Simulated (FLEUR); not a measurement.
# TePb2S (R-3m) in FLEUR: a series of runs, part 2 of 2

FLEUR MaX-R8.1 (later development tree). The steps go on from the part before.

### 3 Equation of state, LDA, 29.18 Å³/atom (volume scaled by 0.94)

Changes to inp.xml since step 2:

```diff
@@ -6,3 +6,3 @@
    <calculationSetup>
-      <cutoffs Kmax="4.3" Gmax="13.3" GmaxXC="13.3" numbands="0"/>
+      <cutoffs Kmax="4.43" Gmax="13.7" GmaxXC="13.7" numbands="0"/>
       <scfLoop itmax="60" minDistance="0.00001" maxIterBroyd="15" imix="Anderson" alpha="0.05" precondParam="0.0" spinf="2.0" sdNocoIR="T"/>
@@ -24,3 +24,3 @@
       <xi:include xmlns:xi="http://www.w3.org/2001/XInclude" href="sym.xml"> </xi:include>
-      <bulkLattice scale="1.0">
+      <bulkLattice scale="0.9795861087">
          <bravaisMatrix>
@@ -67,3 +67,3 @@
       <species name="Sulfur (S)" element="S" atomicNumber="16">
-         <mtSphere radius="2.28" gridPoints="753" logIncrement="0.016"/>
+         <mtSphere radius="2.21" gridPoints="753" logIncrement="0.016"/>
          <atomicCutoffs lmax="9" lnonsphr="9"/>
```

Potentials or basis: all-electron, FLAPW.

The run is started by

```bash
> inpgen -f crystal.txt -profile fastHighL
> # inp.xml edited to the form shown
> fleur_MPI
```

The program printed:

```text
Welcome to FLEUR        (www.flapw.de)
      MaX-Release 8.1          (www.max-centre.eu)

 ========== k-point set info ==========
 Selected k-point list: default-1
 k-point list type: mesh
 7 x 7 x 7
 Number of k points: 44

 ------------Calculation Setup---------------------------
 Number of MPI-tasks      :            1
 Number of PE/node        :            1
 Number of OMP-threads    :            1
 Most efficient MPI parallelization for:
           1           2           4          11          22          44
 Additional eigenvalue parallelization possible
 Number of basis functions:         1341
 Approximate size of matrices (H+S) per k-point:         0.027 GB
 --------------------------------------------------------
 Iteration:     1   Distance:       9.63017159 me/bohr^3
 Iteration:     2   Distance:       8.86229309 me/bohr^3
 Iteration:     3   Distance:       4.79098691 me/bohr^3
 Iteration:     4   Distance:       2.84584556 me/bohr^3
 Iteration:     5   Distance:       1.18523141 me/bohr^3
 Iteration:     6   Distance:       0.46602583 me/bohr^3
 Iteration:     7   Distance:       0.36571876 me/bohr^3
 Iteration:     8   Distance:       0.06735716 me/bohr^3
 Iteration:     9   Distance:       0.02855850 me/bohr^3
 Iteration:    10   Distance:       0.01337858 me/bohr^3
 Iteration:    11   Distance:       0.00392780 me/bohr^3
 Iteration:    12   Distance:       0.00231148 me/bohr^3
 Iteration:    13   Distance:       0.00025926 me/bohr^3
 Iteration:    14   Distance:       0.00011648 me/bohr^3
 Iteration:    15   Distance:       0.00007875 me/bohr^3
 Iteration:    16   Distance:       0.00006724 me/bohr^3
 Iteration:    17   Distance:       0.00003949 me/bohr^3
 Iteration:    18   Distance:       0.00001527 me/bohr^3
 Iteration:    19   Distance:       0.00000594 me/bohr^3

 ********************************************************************
 Run finished successfully
 Stop message:
   all done
 ********************************************************************
```

out.xml (last iteration):

```text
<iteration numberForCurrentRun="   19" overallNumber="   19">
         <energyParameters units="Htr">
            <atomicEP atomType="1" spin="1" branch="6s" branchLowest="-4.89" branchHighest="0.54" value="-0.0853903719"/>
            <atomicEP atomType="1" spin="1" branch="6p" branchLowest="-2.74" branchHighest="1.38" value="0.1977005937"/>
            <atomicEP atomType="1" spin="1" branch="5d" branchLowest="-14.33" branchHighest="-0.31" value="-0.3437677633"/>
[... 191 lines left out ...]
            </atomTypeDependentContributions>
            <tkbTimesEntropy value="0.0000008710"/>
            <freeEnergy value="-49023.4193594310"/>
            <extrapolationTo0K value="-49023.4193589955"/>
         </totalEnergy>
         <densityConvergence units="me/bohr^3">
            <chargeDensity spin="1" distance="0.0000059378"/>
         </densityConvergence>
      </iteration>
```

Run time: 7.5 min. Hardware: 1 thread of Intel Xeon 6975P-C (Granite Rapids), shared host; peak memory 0.18 GiB.

What came out:

```
Free energy                                           : -1333995.1993 eV
Band gap on the k mesh                                : 0.50 eV, direct
Valence electrons inside the program's atomic spheres : Pb 17.95; Te 20.18; S 4.45 (radii Pb 2.66, Te 2.66, S 2.21 bohr)
```

Caveat: spin-orbit coupling is left out, which as a rule narrows the gap of such compounds by several tenths of an eV; an odd mesh through Γ misses points on the zone boundary, where band edges often lie.

### 4 Equation of state, LDA, 29.80 Å³/atom (volume scaled by 0.96)

Changes to inp.xml since step 3:

```diff
@@ -24,3 +24,3 @@
       <xi:include xmlns:xi="http://www.w3.org/2001/XInclude" href="sym.xml"> </xi:include>
-      <bulkLattice scale="0.9795861087">
+      <bulkLattice scale="0.9864848297">
          <bravaisMatrix>
```

The run is started by

```bash
> inpgen -f crystal.txt -profile fastHighL
> # inp.xml edited to the form shown
> fleur_MPI
```

Run time: 7.4 min. Hardware: 1 thread of Intel Xeon 6975P-C (Granite Rapids), shared host; peak memory 0.17 GiB.

Results (log left out):

- Free energy: -1333995.1711 eV
- Band gap on the k mesh: 0.55 eV, direct
- Valence electrons inside the program's atomic spheres: Pb 17.93; Te 20.17; S 4.44 (radii Pb 2.66, Te 2.66, S 2.21 bohr)

Caveat: spin-orbit coupling is left out, which as a rule narrows the gap of such compounds by several tenths of an eV; an odd mesh through Γ misses points on the zone boundary, where band edges often lie.

### 5 Equation of state, LDA, 31.04 Å³/atom

Changes to inp.xml since step 4:

```diff
@@ -24,3 +24,3 @@
       <xi:include xmlns:xi="http://www.w3.org/2001/XInclude" href="sym.xml"> </xi:include>
-      <bulkLattice scale="0.9864848297">
+      <bulkLattice scale="1.0000000000">
          <bravaisMatrix>
```

The run is started by

```bash
> inpgen -f crystal.txt -profile fastHighL
> # inp.xml edited to the form shown
> fleur_MPI
```

Wall time 8.7 min (1 thread of Intel Xeon 6975P-C (Granite Rapids), shared host); peak memory 0.17 GiB.

The run converged. Its results:

```
Free energy                                           : -1333995.0722 eV
Band gap on the k mesh                                : 0.65 eV, direct
Valence electrons inside the program's atomic spheres : Pb 17.90; Te 20.14; S 4.42 (radii Pb 2.66, Te 2.66, S 2.21 bohr)
```

Caveat: spin-orbit coupling is left out, which as a rule narrows the gap of such compounds by several tenths of an eV; an odd mesh through Γ misses points on the zone boundary, where band edges often lie.

### 6 Equation of state, LDA, 32.28 Å³/atom (volume scaled by 1.04)

Changes to inp.xml since step 5:

```diff
@@ -24,3 +24,3 @@
       <xi:include xmlns:xi="http://www.w3.org/2001/XInclude" href="sym.xml"> </xi:include>
-      <bulkLattice scale="1.0000000000">
+      <bulkLattice scale="1.0131594038">
          <bravaisMatrix>
```

Potentials or basis: all-electron, FLAPW.

The run is started by

```bash
> inpgen -f crystal.txt -profile fastHighL
> # inp.xml edited to the form shown
> fleur_MPI
```

Wall time 9.2 min (1 thread of Intel Xeon 6975P-C (Granite Rapids), shared host); peak memory 0.18 GiB.

The run converged. Its results:

```yaml
Free_energy: -1333994.9265 eV
Band_gap_on_the_k_mesh: 0.73 eV, direct
Valence_electrons_inside_the_program's_atomic_spheres: Pb 17.88; Te 20.12; S 4.41 (radii Pb 2.66, Te 2.66, S 2.21 bohr)
```

Caveat: spin-orbit coupling is left out, which as a rule narrows the gap of such compounds by several tenths of an eV; an odd mesh through Γ misses points on the zone boundary, where band edges often lie.

### 7 Equation of state, LDA, 32.90 Å³/atom (volume scaled by 1.06)

Changes to inp.xml since step 6:

```diff
@@ -24,3 +24,3 @@
       <xi:include xmlns:xi="http://www.w3.org/2001/XInclude" href="sym.xml"> </xi:include>
-      <bulkLattice scale="1.0131594038">
+      <bulkLattice scale="1.0196128224">
          <bravaisMatrix>
```

The run is started by

```bash
> inpgen -f crystal.txt -profile fastHighL
> # inp.xml edited to the form shown
> fleur_MPI
```

It took 9.6 min on 1 thread of Intel Xeon 6975P-C (Granite Rapids), shared host; peak memory 0.19 GiB.

It converged, with:

```
Free energy                                           : -1333994.8395 eV
Band gap on the k mesh                                : 0.76 eV, direct
Valence electrons inside the program's atomic spheres : Pb 17.86; Te 20.11; S 4.40 (radii Pb 2.66, Te 2.66, S 2.21 bohr)
```

Caveat: spin-orbit coupling is left out, which as a rule narrows the gap of such compounds by several tenths of an eV; an odd mesh through Γ misses points on the zone boundary, where band edges often lie.

### 8 Equation of state, LDA

Potentials or basis: all-electron, FLAPW.

No new run: the results of the series are fitted here.

What came out:

```yaml
Equilibrium_volume: "28.48 Å³/atom (rough: see the caveat)"
Bulk_modulus_at_fixed_shape_and_positions: 56 GPa (rough)
```

Energy against volume, from the lowest point:
```tsv
volume (Å³/atom)	energy (meV/atom)
29.179	0.00
29.800	7.04
31.041	31.78
32.283	68.19
32.904	89.95
```

Caveat: the minimum lies near or beyond the end of the volumes run; the cell was scaled at fixed shape and fractional positions, which overstates the stiffness of a crystal with free parameters, most of all of layers and chains.
